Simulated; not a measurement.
# Fe2O3 (Hematite) (R-3c): relaxation of cell and atoms with PBEsol

Aim: the relaxation of cell and atoms of Fe2O3 (Hematite) with PBEsol.

Program: an electronic-structure code. These are calculated values, not measurements. Logs are shortened: lines on timing, memory, paths and dates and some standing lists are left out, and cuts for length are marked.

### 1 The structure

The structure is trigonal, space group R-3c (No. 167). Conventional cell: a = 5.038 Å, b = 5.038 Å, c = 13.772 Å, α = 90.00°, β = 90.00°, γ = 120.00°. Around Fe (site symmetry 3) lie 6 O at 1.95 to 2.12 Å. Around O (site symmetry 2) lie 4 Fe at 1.95 to 2.12 Å.

### 2 Relaxation of cell and atoms, PBEsol, collinear spin, ferromagnetic start

input.yaml reads:

```yaml
crystal:
  lattice:
    - [2.519, 1.4543453281, 4.5906666667]
    - [-2.519, 1.4543453281, 4.5906666667]
    - [0.0, -2.9086906562, 4.5906666667]
  atoms:
    - { symbol: Fe, position: [0.3553, 0.3553, 0.3553], spin: 3.0 }
    - { symbol: Fe, position: [0.1447, 0.1447, 0.1447], spin: 3.0 }
    - { symbol: Fe, position: [0.6447, 0.6447, 0.6447], spin: 3.0 }
    - { symbol: Fe, position: [0.8553, 0.8553, 0.8553], spin: 3.0 }
    - { symbol: O, position: [0.5559, 0.25, 0.9441] }
    - { symbol: O, position: [0.25, 0.9441, 0.5559] }
    - { symbol: O, position: [0.9441, 0.5559, 0.25] }
    - { symbol: O, position: [0.4441, 0.75, 0.0559] }
    - { symbol: O, position: [0.75, 0.0559, 0.4441] }
    - { symbol: O, position: [0.0559, 0.4441, 0.75] }
hamiltonian:
  xc: pbesol
  pseudopotentials: { kind: paw }
magnetization:
  spin_polarized: true
kpoints:
  mp_grid: { grid: [7, 7, 7] }
scf:
  occupations: { method: fermi_dirac, width: 0.05 }
output:
  forces: true
  stress: true
  eigenvalues: true
  write_density: true
  write_potential: true
  elf: true
  volumetric_format: npy
relax:
  f_tol: 0.01
  max_steps: 40
  cell: { stress_tol: 0.05 }
```

Potentials or basis: built-in PAW.

Command:

```bash
> dft run input.yaml --threads 4 --pin off --max-ram 11264MiB --backend cpu --events-out ev --progress --plain --runs-dir out
```

The program printed:

```text
Warning: RAYON_NUM_THREADS=4 ignored (pool sized by the plan → 4); use --threads N
Engine: dft, aarch64-unknown-linux-gnu
Pseudopotentials: kind: paw
Pseudopotential: Fe, paw, valence charge 16, recommended cutoff 420 eV (normal), Fe.paw
Pseudopotential: O, paw, valence charge 6, recommended cutoff 420 eV (normal), O.paw
Functional definition: PBEsol
  exchange = pbesol_x
  correlation = pbesol_c
Crystal: 10 atoms, lattice volume = 100.907 Å³
Basis set: ecut = 420 eV, 1947 PW (Γ), exchange–correlation on 80×80×80 points (8 copies of the dense FFT grid, shifted against one another)
Bands: 68, of which v1, the nominal top of the filled ones, is band 50 counted from 1 (49 counted from 0)
Symmetry: 12 space group operations
Space group: R-3c (ITA 167), of the structure as read, at distance tolerance 4.7e-5 Å
Magnetic group: BNS 167.103 (UNI 1333), of the structure as read, at distance tolerance 4.7e-5 Å
k-points: 44 of 343
Non-local potential: Fe, projectors of the file, l = 0: 3, l = 1: 2, l = 2: 3, l = 3: 1
Non-local potential: O, projectors of the file, l = 0: 2, l = 1: 2, l = 2: 1
PAW form: soft (Blöchl's): semilocal exchange-correlation on the pseudo side does not see the compensation charge
PAW frozen core: Fe, regenerated for the run's functional, and the local potential with it (the file was generated under x = pbe(κ = 0.804, μ = 0.2195149727645171), c = pbe(β = 0.06672455060314922))
PAW frozen core: O, regenerated for the run's functional, and the local potential with it (the file was generated under x = pbe(κ = 0.804, μ = 0.2195149727645171), c = pbe(β = 0.06672455060314922))
PAW one-centre angular grid: Fe, 590 points (default); XC on 64 Gauss nodes
PAW one-centre angular grid: O, 110 points (default); XC on 64 Gauss nodes
Initial density: superposition of atomic densities (chi_scale 0.1, normalization cell, long waves kept (reshape's long-wave potential 0.00 eV rms))
Starting moments: Σ|m| = 12 μB on 4 of 10 sites
Initial wavefunctions: pseudopotential atomic-orbital guess
Functional: x = pbesol(κ = 0.804, μ = 0.12345679012345678), c = pbesol(β = 0.046)
SCF iter   1: F=—  HF=-21155.039290 eV  |F-HF|=—  |Δ(HF+E_count)|=         —  Δρ=7.99e-2 (↑7.99e-2 ↓5.40e-2)  dr2=1.37e1  dr2_m=5.33e-1  M=11.874 μB ∫|m|=11.907 μB  β_m=0.30  ethr=3.10e-3  ⟨swp⟩=5.6  Hψ=19542  notcnv=0  defer=8
Mixer restart at iter 1: flushing history
preconditioner: auto → Kerker (q_TF=auto, 2.724 Å⁻¹)  [metal: Δε(μ)=0.003 eV  Ē_g=11.073 eV  σ=0.050 eV  W_gap=0.01  n_scr=32 (ndim 8)  ℏωp=30.5 eV  f_vac=0.000  D(μ)=14.30/eV (n_scr^D=210)]
spin=Collinear: Kerker preconditioning applied to the charge; magnetization (m = ρ↑ − ρ↓) channel mixes plain (no charge-response kernel on spin).
SCF iter   2: F=—  HF=-21155.776805 eV  |F-HF|=—  |Δ(HF+E_count)|=   7.38e-1  Δρ=3.60e-2 (↑3.60e-2 ↓2.62e-2)  dr2=2.10e0  dr2_m=3.22e-1  M=12.231 μB ∫|m|=12.249 μB  β_m=0.38  ethr=3.10e-3  ⟨swp⟩=3.6  Hψ=12150  notcnv=0  defer=462
SCF iter   3: F=—  HF=-21156.178812 eV  |F-HF|=—  |Δ(HF+E_count)|=   4.02e-1  Δρ=1.78e-2 (↑1.78e-2 ↓1.72e-2)  dr2=5.81e-1  dr2_m=1.12e-1  M=12.395 μB ∫|m|=12.410 μB  β_m=0.65  ethr=2.10e-3  ⟨swp⟩=2.0  Hψ=8027  notcnv=0  defer=461
SCF iter   4: F=—  HF=-21156.235714 eV  |F-HF|=—  |Δ(HF+E_count)|=   5.69e-2  Δρ=6.31e-3 (↑5.95e-3 ↓6.31e-3)  dr2=1.02e-1  dr2_m=3.64e-3  M=12.666 μB ∫|m|=12.687 μB  β_m=0.82  ethr=5.81e-4  ⟨swp⟩=2.6  Hψ=9785  notcnv=0  defer=461
SCF iter   5: F=—  HF=-21156.277561 eV  |F-HF|=—  |Δ(HF+E_count)|=         —  Δρ=1.08e-2 (↑9.90e-3 ↓1.08e-2)  dr2=1.59e-2  dr2_m=9.41e-2  M=13.309 μB ∫|m|=13.321 μB  β_m=0.82  ethr=1.02e-4  ⟨swp⟩=2.7  Hψ=11047  notcnv=0  defer=453
Mixer restart at iter 5: flushing history
SCF iter   6: F=—  HF=-21156.276923 eV  |F-HF|=—  |Δ(HF+E_count)|=   6.38e-4  Δρ=6.15e-3 (↑6.15e-3 ↓5.31e-3)  dr2=3.76e-3  dr2_m=2.82e-2  M=13.503 μB ∫|m|=13.514 μB  β_m=0.91  ethr=1.59e-5  ⟨swp⟩=2.1  Hψ=9609  notcnv=0  defer=453
SCF iter   7: F=—  HF=-21156.278919 eV  |F-HF|=—  |Δ(HF+E_count)|=   2.00e-3  Δρ=2.10e-3 (↑2.10e-3 ↓1.62e-3)  dr2=8.02e-3  dr2_m=1.25e-4  M=13.724 μB ∫|m|=13.734 μB  β_m=0.71  ethr=3.76e-6  ⟨swp⟩=2.0  Hψ=11468  notcnv=0  defer=453
SCF iter   8: F=—  HF=-21156.276154 eV  |F-HF|=—  |Δ(HF+E_count)|=   2.77e-3  Δρ=3.95e-4 (↑2.60e-4 ↓3.95e-4)  dr2=1.46e-4  dr2_m=3.71e-5  M=13.730 μB ∫|m|=13.741 μB  β_m=0.86  ethr=3.76e-6  ⟨swp⟩=2.0  Hψ=11327  notcnv=0  defer=453
[... 187 lines left out ...]
SCF 12 converged in 8 iterations: F = -21158.184287 eV  dr2 = 1.65e-12
relax step  12: F+E_penalty+E_count = -21158.18428700 eV  Δ(F+E_penalty+E_count) = +1.646e-3 eV  max|allowed force component| = 1.502e-3 eV/Å  Δτ_max = 0.0000 Å  P = -0.008 GPa  Ω = 84.035 Å³  stress off target by 1.15e-2 GPa  SCF on the basis re-selected at this cell (its energy is not comparable with the rows above)  (8 SCF iters)
basis re-selected at this cell: Δ(F+E_penalty+E_count) = +1.646e-3 eV, ΔP = -0.017 GPa vs the last step (what re-selecting the basis moved, of the pressure what is left beyond the Pulay correction that the steps carried, after the strain that the cell walked since its last selection, with what the two solves' SCF thresholds leave and, on support functions, any second-order correction that the steps lacked; it is no measure of the basis error at this ecutwfc). This SCF's stress stands 1.15e-2 GPa from its target on what of the cell is left free (relax.cell.stress_tol is 5.00e-2 GPa) and its largest allowed force component is 1.50e-3 eV/Å (relax.f_tol is 1.00e-2 eV/Å): within both
SCF converged after 8 iterations
Magnetization: 4.0004 μB (52.0002 up, 47.9998 down)
Absolute magnetization: 4.0743 μB (∫|ρ↑−ρ↓|, with the PAW one-centre terms)
Spin contamination: 0.0314 ħ² per cell (⟨S²⟩ above its minimum at these occupations)
Per-site moments (μB) at R_I (Å): [(0.854342631112341, 0.7703721638296295), (0.8543426311123405, 0.7703721638296293), (0.8543426311123403, 0.7703721638296291), (0.8543426311123409, 0.7703721638296295), (0.03221160720172089, 0.7703721638296291), (0.03221160720172097, 0.7703721638296293), (0.03221160720172088, 0.7703721638296291), (0.03221160720172094, 0.7703721638296293), (0.03221160720172082, 0.7703721638296293), (0.03221160720172082, 0.7703721638296293)]
Free energy (F): -21158.184287 eV
Harris-Foulkes:  -21158.184287 eV  (|F-HF|=7.28e-12)
Internal energy: -21158.111850 eV  (E = F + TS)
E sigma→0 (E₀):  -21158.148068 eV
Entropy (-TS):   -0.072437 eV (-7.244 meV/atom)
Fermi energy:    14.586474 eV
--- Per-component energies (eV) ---
  E_band       = -1006.851137
  E_kinetic    = 2450.004075
  E_local      = -11353.076224  (includes V_loc(G=0)·N_el)
  E_nonlocal   = 1166.572863
  E_hartree    = 4638.108789
  E_xc         = -904.363017
  E_vxc        = -1165.550914  (∫ρ·V_xc dr)
  E_paw        = -6241.614390  (= ΣΔE_a)
  E_vpaw       = -1381.037236  (= ΣTr[D̂ρ^β])
  E_aug_tail   = 0.018588  (compensation charges beyond the density's cutoff)
  E_ewald      = -10914.691069
  E_core_change = 0.928534  (= ΣΔE_core)
  E_smearing   = -0.072437  (= −TS)
  E_closure    = 0.000000  (closes the sum)
  Σ components = -21158.184287   (vs F -21158.184287, Δ=0.00e0)
--- Forces (eV/Å), atoms counted from 1 ---
  atom   1  Fe     0.00000000     0.00000000    -0.00150230
  atom   2  Fe     0.00000000    -0.00000000     0.00150230
  atom   3  Fe    -0.00000000    -0.00000000     0.00150230
  atom   4  Fe     0.00000000     0.00000000    -0.00150230
  atom   5  O      0.00046814     0.00081084    -0.00000000
  atom   6  O      0.00046814    -0.00081084     0.00000000
  atom   7  O     -0.00093628    -0.00000000    -0.00000000
  atom   8  O     -0.00046814    -0.00081084     0.00000000
  atom   9  O     -0.00046814     0.00081084     0.00000000
  atom  10  O      0.00093628     0.00000000     0.00000000
  max |Σ_I F_I| component: 5.82e-18 eV/Å
--- Stress (GPa, compression-positive) ---
       -0.011454      -0.000000      -0.000000
       -0.000000      -0.011454       0.000000
       -0.000000       0.000000      -0.002263
  P = ⅓ Tr σ = -0.0084 GPa (-0.084 kbar)
--- Band table (eV; the first three rows and the last of 88) ---
  k-point 0 ↑: bands = ["-73.3898", "-73.3739", "-73.3735", "-73.3594", "-39.8470", "-39.8168", "-39.7000", "-39.6905", "-39.5465", "-39.5465", "-39.5292", "-39.5292", "-39.4609", "-39.4609", "-39.4597", "-39.4597", "-7.0290", "-4.9456", "-4.9245", "-4.9245", "-4.7266", "-4.7266", "5.5224", "6.7033", "6.7033", "6.7822", "6.9108", "6.9108", "7.8757", "7.8757", "7.9952", "8.1367", "8.1367", "8.7866", "9.6485", "10.1806", "10.1806", "11.1850", "11.3721", "11.3721", "11.8860", "12.5978", "12.5978", "12.8838", "12.9816", "12.9816", "13.0420", "13.0420", "13.6900", "14.0633", "14.0633", "14.1348", "15.0680", "15.0680", "15.1967", "15.1967", "16.9316", "16.9316", "17.1165", "17.1165", "20.2106", "23.4804", "26.3190", "26.8957", "26.8957", "27.2239", "27.9152", "27.9152"]
  k-point 1 ↑: bands = ["-73.3890", "-73.3750", "-73.3725", "-73.3602", "-39.8452", "-39.8178", "-39.7000", "-39.6915", "-39.5467", "-39.5446", "-39.5314", "-39.5255", "-39.4656", "-39.4608", "-39.4594", "-39.4586", "-6.9221", "-4.9821", "-4.9384", "-4.9286", "-4.8028", "-4.7521", "5.6441", "6.5081", "6.7248", "6.7578", "6.8147", "7.1678", "7.8232", "7.9311", "7.9426", "8.1121", "8.3122", "9.1582", "9.5238", "10.1570", "10.1639", "10.8509", "11.0482", "11.1760", "12.0075", "12.4803", "12.7753", "12.9556", "13.0286", "13.0312", "13.1175", "13.1257", "13.7268", "13.9792", "14.0432", "14.1714", "15.0637", "15.0640", "15.2787", "15.3517", "16.7884", "16.8148", "17.0090", "17.0465", "20.6032", "23.9022", "25.9137", "26.1754", "26.4988", "27.0015", "27.7095", "28.0508"]
  k-point 2 ↑: bands = ["-73.3868", "-73.3772", "-73.3706", "-73.3621", "-39.8402", "-39.8211", "-39.6998", "-39.6940", "-39.5468", "-39.5389", "-39.5359", "-39.5169", "-39.4765", "-39.4647", "-39.4565", "-39.4562", "-6.6185", "-5.2220", "-4.9488", "-4.9393", "-4.8973", "-4.8139", "5.8872", "6.4759", "6.5250", "6.8556", "6.8718", "7.3007", "7.8015", "7.9903", "8.0256", "8.3961", "8.4818", "9.1986", "9.4866", "9.9437", "10.0642", "10.2937", "10.6815", "10.8524", "12.1101", "12.3202", "13.0315", "13.0890", "13.1470", "13.1950", "13.3509", "13.3620", "13.7180", "13.7844", "13.9440", "14.1095", "15.2198", "15.2806", "15.3835", "15.6834", "16.4159", "16.4628", "16.7936", "16.8134", "21.6036", "24.8619", "25.1103", "25.2250", "25.7170", "26.9741", "27.6333", "28.2038"]
  k-point 43 ↓: bands = ["-72.3233", "-72.3225", "-72.3036", "-72.3029", "-38.7163", "-38.7141", "-38.5864", "-38.5855", "-38.5559", "-38.5528", "-38.5430", "-38.5373", "-38.4710", "-38.4666", "-38.4624", "-38.4584", "-6.0394", "-5.8986", "-4.8406", "-4.7876", "-4.7770", "-4.7364", "6.6220", "6.7108", "7.0600", "7.1884", "7.5509", "7.6954", "7.7825", "7.9410", "8.1849", "8.2156", "8.5592", "8.7452", "9.8404", "10.0168", "10.2899", "10.3596", "10.5552", "10.7713", "13.6273", "13.6915", "13.7118", "13.7866", "14.1961", "14.3203", "14.4906", "14.5021", "14.5934", "14.6126", "14.7251", "14.8447", "15.9487", "16.0801", "16.4307", "16.5348", "16.5386", "16.7186", "17.0599", "17.1102", "22.9153", "23.1746", "26.2764", "26.4989", "27.1623", "27.4998", "28.0110", "28.1356"]
--- Relaxed structure (10 steps of the walk, 9 accepted, 2 SCFs on fresh bases) ---
  F+E_penalty+E_count = -21158.18428700 eV   max|allowed force component| = 1.502e-3 eV/Å   (the final SCF, on the basis selected at the relaxed cell)
  cell:  # Å, volume = 84.0354 Å³
    - [2.34888546157348, 1.3561296535350469, 4.396914022280374]
    - [-2.34888546157348, 1.3561296535350469, 4.396914022280374]
    - [-3.6082741703162716e-34, -2.7122593070700938, 4.396914022280374]
  atoms:
    - { symbol: Fe, position: [0.34536760468289734, 0.34536760468289734, 0.3453676046828973] }
    - { symbol: Fe, position: [0.15463239531710277, 0.15463239531710277, 0.15463239531710274] }
    - { symbol: Fe, position: [0.6546323953171028, 0.6546323953171028, 0.6546323953171027] }
    - { symbol: Fe, position: [0.8453676046828973, 0.8453676046828973, 0.8453676046828972] }
    - { symbol: O, position: [0.5639137590592089, 0.2500000000000001, 0.9360862409407911] }
    - { symbol: O, position: [0.25000000000000017, 0.9360862409407911, 0.5639137590592088] }
    - { symbol: O, position: [0.9360862409407913, 0.5639137590592089, 0.24999999999999994] }
    - { symbol: O, position: [0.4360862409407912, 0.75, 0.06391375905920899] }
    - { symbol: O, position: [0.75, 0.06391375905920899, 0.4360862409407911] }
    - { symbol: O, position: [0.06391375905920899, 0.4360862409407912, 0.75] }
```

Wall time 2.7 min (4 threads of Arm Neoverse V2, shared host); peak memory 0.8 GiB.

Results:

```yaml
Free_energy: -21158.1843 eV
Relaxed_volume: 8.40 Å³/atom
Relaxed_cell: a = 5.166 Å, b = 5.166 Å, c = 5.166 Å, α = 54.09°, β = 54.09°, γ = 54.09°
Space_group_after_relaxing_to_0.05_Å: R-3c (No. 167)
Energy_gained_by_relaxing: 190.8 meV/atom
Ionic_steps: 11
Pressure_after_relaxing: 0.0 GPa
Band_gap_on_the_k_mesh: none (metal or under the smearing width)
Net_moment: 4.00 μB per cell
Absolute_moment: 4.07 μB per cell
Site_moments: Fe +0.85; O +0.03 μB
```

Step by step:
```
step  energy change (eV)  largest force (eV/Å)  volume (Å³)
   1              0.0000                0.9474       100.91
   2             -0.5180                0.9238        97.32
   3             -1.7034                0.8213        85.43
   4             -1.8724                0.4332        85.84
   5             -1.9434                0.0250        83.22
   6             -1.9489                0.0291        84.26
   7             -1.9490                0.0105        84.25
   8             -1.9490                0.0001        84.25
   9             -1.9077                0.0025        84.25
  10             -1.9097                0.0014        84.04
  11             -1.9081                0.0015        84.04
```

Final structure:
```
CELL_PARAMETERS angstrom
2.34889 1.35613 4.39691
-2.34889 1.35613 4.39691
0.00000 -2.71226 4.39691
ATOMIC_POSITIONS crystal
Fe 0.34537 0.34537 0.34537
Fe 0.15463 0.15463 0.15463
Fe 0.65463 0.65463 0.65463
Fe 0.84537 0.84537 0.84537
O 0.56391 0.25000 0.93609
O 0.25000 0.93609 0.56391
O 0.93609 0.56391 0.25000
O 0.43609 0.75000 0.06391
O 0.75000 0.06391 0.43609
O 0.06391 0.43609 0.75000
```

Caveat: the volume moved by over 15 %; the plane-wave basis is chosen anew once the cell has moved, so the energies of steps on either side of that aren't comparable; the pressure holds a Pulay correction of +1.1 GPa for the finite cutoff; semilocal functionals often make such compounds metallic where correlation or magnetic order opens a gap, which also shifts bond lengths; only a ferromagnetic start was run, and an antiferromagnetic order may lie lower in energy; the PAW data sets come from PBE, with cores solved anew for the run's functional, which leaves a small shift of forces and pressure. With open d or f shells a metallic result of PBEsol can be an artefact of self-interaction; +U or a hybrid may open a gap.

### 3 For comparison

An earlier run on the cell as given: functional PBEsol; potentials or basis built-in PAW; cutoff 420 eV (not typed: the program's choice for these potentials); k mesh 7 × 7 × 7; occupations fermi-dirac, width 0.05 eV; collinear spin, ferromagnetic start; starting moments [3.0, 3.0, 3.0, 3.0, 0.0, 0.0, 0.0, 0.0, 0.0, 0.0] μB.

- Pressure: -12.9 GPa
- Largest force: 0.947 eV/Å
- Band gap on the k mesh: none (metal or under the smearing width)
- Net moment: 13.74 μB per cell
- Absolute moment: 13.76 μB per cell
- Site moments: Fe +2.86; O +0.16 μB
